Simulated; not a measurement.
Li₂O₂ (P6_3/mmc) from a database structure: a single-point calculation (r2SCAN+rVV10). The cell was relaxed beforehand with r2SCAN+rVV10.

Input (YAML):
```yaml
crystal:
  lattice:
    - [3.1010741276, 0.0, 0.0]
    - [-1.5505370638, 2.6856089735, 0.0]
    - [0.0, 0.0, 7.5603713183]
  atoms:
    - { symbol: Li, position: [0.0, 0.0, 0.0] }
    - { symbol: Li, position: [0.0, 0.0, 0.5] }
    - { symbol: Li, position: [0.3333333333, 0.6666666667, 0.25] }
    - { symbol: Li, position: [0.6666666667, 0.3333333333, 0.75] }
    - { symbol: O, position: [0.3333333333, 0.6666666667, 0.6488965419] }
    - { symbol: O, position: [0.6666666667, 0.3333333333, 0.1488965419] }
    - { symbol: O, position: [0.6666666667, 0.3333333333, 0.3511034581] }
    - { symbol: O, position: [0.3333333333, 0.6666666667, 0.8511034581] }
kpoints:
  mp_grid: { grid: [12, 12, 4] }
  band_path:
    path:
      - [0.0, 0.0, 0.0]
      - [0.5, 0.0, 0.0]
      - [0.3333333333, 0.3333333333, 0.0]
      - [0.0, 0.0, 0.5]
      - [0.5, 0.0, 0.5]
      - [0.3333333333, 0.3333333333, 0.5]
    npoints: 1
hamiltonian:
  xc: r2scan
  dispersion: rvv10
scf:
  occupations: { method: fermi_dirac, width: 0.03 }
  n_extra_bands: 6
output:
  forces: true
  stress: true
  eigenvalues: true
  write_density: true
  write_potential: true
  elf: true
  volumetric_format: npy
```

Run as `dft run input.yaml --threads 4 --pin off --max-ram 4608MiB --backend cpu --events-out ev --progress --plain --runs-dir out`. Wall time 4.9 s on 4 threads of Intel(R) Xeon(R) Platinum 8259CL CPU @ 2.50GHz (Skylake/Cascade Lake) (shared host), load about 0.4 per core; peak host memory 0.69 GiB.

Task: What will the output look like, and what does it show?

Result: Main lines of the log:
```
Functional definition: r2SCAN+rVV10
Crystal: 8 atoms, lattice volume = 62.965 Å³
Basis set: ecut = 500 eV, 1587 PW (Γ)
Bands: 24, of which v1, the nominal top of the filled ones, is band 18 counted from 1 (17 counted from 0)
Symmetry: 24 space group operations
Space group: P63/mmc (ITA 194)
k-points: 57 of 576
rVV10 density: all electrons in the spheres
SCF 1 converged in 6 iterations: F = -3095.241441 eV  dr2 = 3.51e-8
NSCF: frozen V_eff on 6 k-points
SCF converged after 6 iterations
Free energy (F): -3095.241441 eV
Fermi energy:    5.809969 eV
--- Forces (eV/Å), atoms counted from 1 ---
  atom   1  Li      0.00000      0.00000      0.00000
  atom   2  Li      0.00000      0.00000      0.00000
  atom   3  Li      0.00000      0.00000      0.00000
  atom   4  Li      0.00000      0.00000      0.00000
  atom   5  O       0.00000      0.00000      0.00229
  atom   6  O       0.00000      0.00000      0.00229
  atom   7  O       0.00000      0.00000    -0.00229
  atom   8  O       0.00000      0.00000    -0.00229
--- Stress (GPa, compression-positive) ---
       -0.023305       0.000000       0.000000
        0.000000      -0.023305       0.000000
        0.000000       0.000000       0.028041
  P = ⅓ Tr σ = -0.0062 GPa (-0.062 kbar)
```
Only the leading digits can be foreseen; the rest is this run's record.

bands.tsv, columns around the gap (it counts bands from 0):
```tsv
# k_distance	band_13	band_14	band_15	band_16	band_17	band_18	band_19	band_20	band_21
# fermi_ev = 5.809969
# [0, 0, 0] at k_distance = 0.000000
# [0.5, 0, 0] at k_distance = 1.169788
# [0.3333333333, 0.3333333333, 0] at k_distance = 1.845165
# [0, 0, 0.5] at k_distance = 3.258391
# [0.5, 0, 0.5] at k_distance = 4.428179
# [0.3333333333, 0.3333333333, 0.5] at k_distance = 5.103556
# levels_relative_to = fermi_ev
0.000	-4.923	-1.731	-1.731	-1.448	-1.448	1.372	3.805	5.621	6.201
1.170	-5.427	-3.770	-3.654	-2.468	-1.603	2.276	3.340	7.333	8.359
1.845	-5.731	-3.392	-3.392	-3.112	-2.512	2.893	2.893	9.348	10.013
3.258	-5.017	-1.586	-1.586	-1.586	-1.586	2.618	2.618	6.134	6.134
4.428	-5.696	-3.453	-3.453	-2.015	-2.015	2.607	2.607	7.947	7.947
5.104	-6.144	-3.050	-3.050	-2.809	-2.809	2.676	2.676	9.643	9.643
```
In order the rows are Γ, M, K, A, L, H.

Planar averages along the third cell vector, from rho_z.tsv and v_z.tsv (valence density with its augmentation; electrostatic potential energy of an electron, of which only differences have a meaning):
```tsv
z (Å)	ρ (e/Å³)	v_es (eV)
0.00	0.481	2.47
0.35	0.270	3.95
0.59	0.328	3.88
0.95	0.814	1.21
1.30	0.784	-0.34
1.65	0.574	0.36
1.89	0.646	1.37
2.24	0.569	-0.21
2.60	0.907	0.03
2.95	0.640	2.16
3.19	0.328	3.88
3.54	0.349	3.21
3.90	0.441	2.68
4.25	0.257	4.29
4.49	0.465	3.12
4.84	0.922	0.52
5.20	0.645	-0.44
5.55	0.620	1.05
5.79	0.620	1.05
6.14	0.645	-0.44
6.50	0.922	0.52
6.85	0.465	3.12
7.09	0.257	4.29
7.44	0.441	2.68
```

The r2SCAN+rVV10 gap is indirect, 2.81 eV (Γ–M (0.17 of the way from Γ) to Γ), below the direct gap of 2.82 eV at Γ. Least and direct gap differ so little that the kind isn't settled. Edges are sought over the mesh and the listed points. The mean stress is close to zero (-0.01 GPa).

The values are computed, spin-unpolarised, and not measurements.
